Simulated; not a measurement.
**ZrSiTe, one cell by several methods**

```
Zr Si Te
1.0
     3.69740    0.00000    0.00000
     0.00000    3.69740    0.00000
     0.00000    0.00000    9.50800
Zr Si Te
2 2 2
Direct
  0.50000 0.00000 0.72380
  0.00000 0.50000 0.27620
  0.00000 0.00000 0.50000
  0.50000 0.50000 0.50000
  0.50000 0.00000 0.13990
  0.00000 0.50000 0.86010
```

Atoms are numbered in the order listed.

The structure is an experimental refinement, used without relaxation.

Spin–orbit coupling is left out, though it moves levels of the heavy atoms by tenths of an eV or more.

All numbers are computed: DFT, PBE, PAW with the program's default frozen-core files, scalar-relativistic; DFT, PBE, all-electron PAW with datasets made for the crystal, scalar-relativistic; DFT, PBE, all-electron LAPW, scalar-relativistic.

For PAW: a Γ-centred 9×9×4 k mesh, Fermi–Dirac smearing of 0.08 eV, cutoff 420 eV, no spin polarisation. The crystal-made all-electron datasets (AE datasets) take a cutoff of 240 eV at this cell. LAPW targets a basis error of 1 meV/atom. The runs share mesh, smearing and spin set-up. Plane-wave (PAW) pressures include the program's estimate of the Pulay term.

Stress and pressure are positive in compression.

Spin–orbit coupling is left out, which moves gradients at and beside heavy atoms by some per cent and at worst by a factor of two.

In a metal, gradients converge slowly with the k mesh: the values move by tens of per cent from one mesh to another, at times in sign, so only the comparison on one mesh counts.

Levels count from the Fermi level.

```json
{"quantity": "pressure (GPa)", "PAW": "1.43", "AE datasets": "1.44", "LAPW": "1.44"}
{"quantity": "force on Zr1, z (eV/Å)", "PAW": "-0.110", "AE datasets": "-0.112", "LAPW": "-0.111"}
{"quantity": "force on Te5, z (eV/Å)", "PAW": "-0.046", "AE datasets": "-0.047", "LAPW": "-0.047"}
{"quantity": "highest filled level at Z (eV)", "PAW": "-0.650", "AE datasets": "-0.651", "LAPW": "-0.651"}
{"quantity": "lowest empty level at Z (eV)", "PAW": "1.143", "AE datasets": "1.144", "LAPW": "1.144"}
{"quantity": "highest filled level at Γ (eV)", "PAW": "-1.000", "AE datasets": "-1.000", "LAPW": "-1.000"}
{"quantity": "lowest empty level at Γ (eV)", "PAW": "1.042", "AE datasets": "1.040", "LAPW": "1.040"}
{"quantity": "highest filled level at M (eV)", "PAW": "-1.604", "AE datasets": "-1.605", "LAPW": "-1.605"}
{"quantity": "lowest empty level at M (eV)", "PAW": "2.192", "AE datasets": "2.192", "LAPW": "2.192"}
{"quantity": "field gradient Vzz at Zr1 (10²¹ V/m²)", "PAW": "2.03", "AE datasets": "2.01", "LAPW": "–"}
{"quantity": "field gradient Vzz at Si3 (10²¹ V/m²)", "PAW": "-5.83", "AE datasets": "-5.85", "LAPW": "–"}
{"quantity": "field gradient Vzz at Te5 (10²¹ V/m²)", "PAW": "1.85", "AE datasets": "2.04", "LAPW": "–"}
```

PAW's pressure differs from the LAPW value by about 0.01 GPa or less. Datasets made for the crystal and LAPW share parts of one code, so their agreement isn't an independent check.

Cost: 3 timed runs behind this (inputs of 6 atoms) needed 20 to 46 s of wall time each, on 2 threads (processor not recorded). The program was a development build.
